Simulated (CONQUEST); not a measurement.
Nb2N:

```
CELL_PARAMETERS angstrom
3.15742 0.00000 0.00000
0.00000 4.85669 0.00000
0.00000 0.00000 5.46881
ATOMIC_POSITIONS crystal
Nb 0.00000 0.74758 0.66667
Nb 0.50000 0.74758 0.16667
Nb 0.00000 0.25242 0.33333
Nb 0.50000 0.25242 0.83333
N 0.00000 0.50000 0.00000
N 0.50000 0.50000 0.50000
```

The cell comes from a database or a generator and needn't be the stable form of this composition.

```yaml
Program: CONQUEST 1.3
Task: single point
Functional: PBE
Potentials_or_basis: PseudoDojo NC PBE, DZP, grid cutoff 150 Ha
k_mesh: 8 × 6 × 5
Occupations: fermi-dirac, width 0.05 eV
Spin: no spin polarisation
```

On this cell: pressure -0.6 GPa; largest force 0.128 eV/Å; band gap on the k mesh none (metal or under the smearing width).

The same run follows on a disturbed copy (atoms moved at random, drawn with an rms of 0.05 Å):

```
CELL_PARAMETERS angstrom
3.15742 0.00000 0.00000
0.00000 4.85669 0.00000
0.00000 0.00000 5.46881
ATOMIC_POSITIONS crystal
Nb 0.49702 0.74432 0.17084
Nb 0.99702 0.74432 0.67084
Nb 0.49581 0.25912 0.83822
Nb 0.99581 0.25912 0.33822
N 0.00532 0.49888 0.00453
N 0.50532 0.49888 0.50453
```

Task: What changes?

Result: The energy (extrapolated to zero smearing) moves by +8.7 meV/atom; pressure 1.0 GPa; largest force 0.870 eV/Å; band gap on the k mesh none (metal or under the smearing width).

Forces in eV/Å, atoms in the order of the input:
```
Nb   0.178  0.645  0.018
Nb   0.178  0.645  0.018
Nb   0.228 -0.840 -0.003
Nb   0.228 -0.840 -0.003
N   -0.421  0.200  0.002
N   -0.421  0.200  0.002
```

Stress tensor (GPa, compression positive):
```
 1.57 -0.21 -0.08
-0.21  0.23  0.05
-0.08  0.05  1.08
```

Caveats: the box holds several primitive cells, so bands are folded and the points are those of the box's own zone; the basis of atomic orbitals isn't converged, which shifts pressures, moduli and gaps.

Cost: of two timed runs behind this (PBE single point), the shorter took 3.7 min of wall time and the longer 4.1 min, on one thread of Intel Xeon Platinum 8488C (Sapphire Rapids). Launch command: `OMP_NUM_THREADS=1 Conquest`. The hosts were shared with other jobs.
